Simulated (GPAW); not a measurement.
The system is CaCl2.

```
CELL_PARAMETERS angstrom
6.40524 0.00000 0.00000
0.00000 6.40524 0.00000
0.00000 0.00000 4.18433
ATOMIC_POSITIONS crystal
Ca 0.00000 0.00000 0.00000
Ca 0.50000 0.50000 0.50000
Cl 0.19680 0.80320 0.50000
Cl 0.30320 0.30320 0.00000
Cl 0.80320 0.19680 0.50000
Cl 0.69680 0.69680 0.00000
```

The cell comes from a database or a generator and needn't be the stable form of this composition.

- Program: GPAW 26.7.0
- Task: relaxation of cell and atoms
- Functional: PBEsol
- Potentials or basis: PAW data sets generated in the run's folder for this functional
- Cutoff: 600 eV
- Basis: pw
- k mesh: 3 × 3 × 5
- Occupations: fermi-dirac, width 0.05 eV
- Spin: no spin polarisation

At the start: pressure -1.0 GPa; volume 28.61 Å³/atom.

How do energy, volume and symmetry change on relaxing?

Over 6 steps the energy falls by 2.3 meV/atom and the volume is 27.88 Å³/atom (-2.6 %); space group P4_2/mnm (No. 136, to 0.05 Å).

The path:
| step | energy change (eV) | largest force (eV/Å) | pressure (GPa) | volume (Å³) |
| --- | --- | --- | --- | --- |
| 1 | 0.0000 | 0.0490 | -1.01 | 171.67 |
| 2 | -0.0014 | 0.0438 | -0.96 | 171.45 |
| 3 | -0.0124 | 0.0556 | -0.07 | 167.40 |
| 4 | -0.0127 | 0.0481 | -0.10 | 167.51 |
| 5 | -0.0134 | 0.0211 | -0.14 | 167.56 |
| 6 | -0.0136 | 0.0016 | -0.10 | 167.27 |

Final structure:
```
CELL_PARAMETERS angstrom
6.35243 0.00000 0.00000
0.00000 6.35243 0.00000
0.00000 0.00000 4.14505
ATOMIC_POSITIONS crystal
Ca 0.00000 0.00000 0.00000
Ca 0.50000 0.50000 0.50000
Cl 0.19644 0.80356 0.50000
Cl 0.30356 0.30356 0.00000
Cl 0.80356 0.19644 0.50000
Cl 0.69644 0.69644 0.00000
```

Caveat: the real-space grid changes only in steps as the cell moves.

Run time: the PBEsol cell relaxation behind this (6 atoms in its input) needed 3.6 min of wall time on one thread of Arm Neoverse V2. The host was shared with other jobs, which can slow a run.
